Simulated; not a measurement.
The cell is COD entry 1523124, as deposited and not checked against the literature; nothing was relaxed.

A run on TiRh: DFT, PBE, all-electron LAPW, scalar-relativistic. The input:

```yaml
crystal:
  lattice:
    - [2.988, 0.0, 0.0]
    - [0.0, 2.988, 0.0]
    - [0.0, 0.0, 3.35]
  atoms:
    - { symbol: Ti, position: [0.5, 0.5, 0.5] }
    - { symbol: Rh, position: [0.0, 0.0, 0.0] }
kpoints:
  mp_grid: { grid: [14, 14, 12] }
scf:
  occupations: { method: fermi_dirac, width: 0.05 }
hamiltonian:
  xc: pbe
  pseudopotentials:
    kind: all_electron
    lapw: { basis_error: 0.00025, muffin_tin_radii: { Ti: 1.51, Rh: 1.51 } }
output:
  forces: true
  stress: true
  eigenvalues: true
```

Is the run sound, and if not, why?

No. The program refused the input. The typed spheres overlap: twice 1.510 Å exceeds the shortest distance, 2.696 Å; smaller radii, or none typed, cure it. It says:
```
Error: `kind: all_electron` solves this crystal on LAPW (the input types lapw, or this build lists no dataset of some species for it), and no LAPW basis is found for it: the given muffin-tin radii of Ti and Ti, or the smallest supported ones, add up to 3.020 Å, and 2.988 Å are free between these atoms; give smaller radii, or leave one out; where each species has a listed dataset, leave lapw and dirac_shells out and run without spin–orbit coupling, or set another kind (and leave the keys of all_electron out)
```
 The same cell converged in the base run, which differs by not having this change: all sphere radii typed as 1.51 A.
